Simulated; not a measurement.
# SnS: relaxation, part 2 of 2

This session takes SnS and sets out to relax the crystal.

DFT PBE+D3(BJ), scalar-relativistic, plane waves, PAW. Earlier steps stand in the parts before.

### Step 4. Variant: ecutwfc left out

File input.yaml:

```yaml
crystal:
  lattice:
    - [11.2034151029, 0.0, 0.0]
    - [0.0, 4.0030712835, 0.0]
    - [0.0, 0.0, 4.2465496461]
  atoms:
    - { symbol: Sn, position: [0.119080001, 0.25, 0.1080916308] }
    - { symbol: Sn, position: [0.380919999, 0.75, 0.6080916308] }
    - { symbol: Sn, position: [0.619080001, 0.25, 0.3919083692] }
    - { symbol: Sn, position: [0.880919999, 0.75, 0.8919083692] }
    - { symbol: S, position: [0.8520094535, 0.25, 0.4765188122] }
    - { symbol: S, position: [0.6479905465, 0.75, 0.9765188122] }
    - { symbol: S, position: [0.3520094535, 0.25, 0.0234811878] }
    - { symbol: S, position: [0.1479905465, 0.75, 0.5234811878] }
kpoints:
  mp_grid: { grid: [2, 6, 6] }
hamiltonian:
  xc: pbe
  dispersion: d3bj
scf:
  occupations: { method: gaussian, width: 0.02 }
output:
  forces: true
  eigenvalues: true
  stress: true
```

The run is started by

```sh
dft run input.yaml --threads 2 --pin off --max-ram 5120MiB --backend cpu --events-out ev --progress --plain --runs-dir out
```

What it wrote, cut to the lines that bear on the results:

```text
Warning: RAYON_NUM_THREADS=2 ignored (pool sized by the plan → 2); use --threads N
[...]
Pseudopotentials: kind: paw
Pseudopotential: Sn, paw, valence charge 14, recommended cutoff 420 eV (normal), Sn.paw
Pseudopotential: S, paw, valence charge 6, recommended cutoff 420 eV (normal), S.paw
Functional definition: PBE
[...]
Crystal: 8 atoms, lattice volume = 190.450 Å³
Basis set: ecut = 420 eV, 3727 PW (Γ), exchange–correlation on 150×54×60 points (8 copies of the dense FFT grid, shifted against one another)
Bands: 48, of which v1, the nominal top of the filled ones, is band 40 counted from 1 (39 counted from 0)
Symmetry: 8 space group operations
Space group: Pnma (ITA 62), of the structure as read, at distance tolerance 5.8e-5 Å
k-points: 32 of 72
[...]
SCF iter   1: F=—  HF=-27711.402451 eV  |F-HF|=—  |Δ(HF+E_count)|=         —  Δρ=1.52e-3  dr2=5.07e-3  ethr=1.77e-3  ⟨swp⟩=7.5  Hψ=6432  notcnv=0
[...]
SCF iter   6: F=-27711.399906 eV  HF=-27711.399906 eV  |F-HF|=1.22e-8  |Δ(HF+E_count)|=   1.15e-7  Δρ=3.63e-6  dr2=2.10e-8  ethr=1.25e-10  ⟨swp⟩=9.3  Hψ=6696  notcnv=0
[...]
SCF converged after 6 iterations
Free energy (F): -27711.399906 eV
[...]
E sigma→0 (E₀):  -27711.399906 eV
Fermi energy:    8.876621 eV
[...]
--- Forces (eV/Å), atoms counted from 1 ---
  atom   1  Sn    -0.00845318     0.00000000     0.00883267
  atom   2  Sn     0.00845318     0.00000000     0.00883267
  atom   3  Sn    -0.00845318     0.00000000    -0.00883267
  atom   4  Sn     0.00845318     0.00000000    -0.00883267
  atom   5  S      0.01352408     0.00000000     0.01349766
  atom   6  S     -0.01352408     0.00000000     0.01349766
  atom   7  S      0.01352408     0.00000000    -0.01349766
  atom   8  S     -0.01352408     0.00000000    -0.01349766
[...]
--- Stress (GPa, compression-positive) ---
        0.076793       0.000000       0.000000
        0.000000       0.041245       0.000000
        0.000000       0.000000       0.022194
  P = ⅓ Tr σ = 0.0467 GPa (0.467 kbar)
--- Band table (eV; the first three rows and the last of 32) ---
[...]
```

Wall time 7.9 s (2 threads of Arm Neoverse V2, shared host); peak memory 0.55 GiB.

```
    run     ending  energy change  pressure (GPa)  gap (eV)  force (eV/Å)  cycles   time
 step 3  converged              0             0.0      0.77          0.02       -   67 s
variant  converged   0.0 meV/atom             0.0      0.77          0.02       6  7.9 s
```

The changed keys (ecutwfc) make no visible difference here (energy 0.0 meV/atom).

### Step 5. Summary of results

The summary covers parts 1 to 2. Changes of volume or cell count from the first structure of part 1.

| quantity | value |
| --- | --- |
| relaxed cell | a = 11.203 Å, b = 4.003 Å, c = 4.247 Å, α = 90.00°, β = 90.00°, γ = 90.00° |
| space group (0.01 Å) | Pnma (No. 62) |
| volume | 23.81 Å³/atom |
| step 4, run with ecutwfc left out (against step 3) | 0.0 meV/atom |

What this shows: Relaxation lowered the volume by 1.6 %. The shape changed too: the edges of the input's cell moved by +0.0, +0.4, -2.0 %.
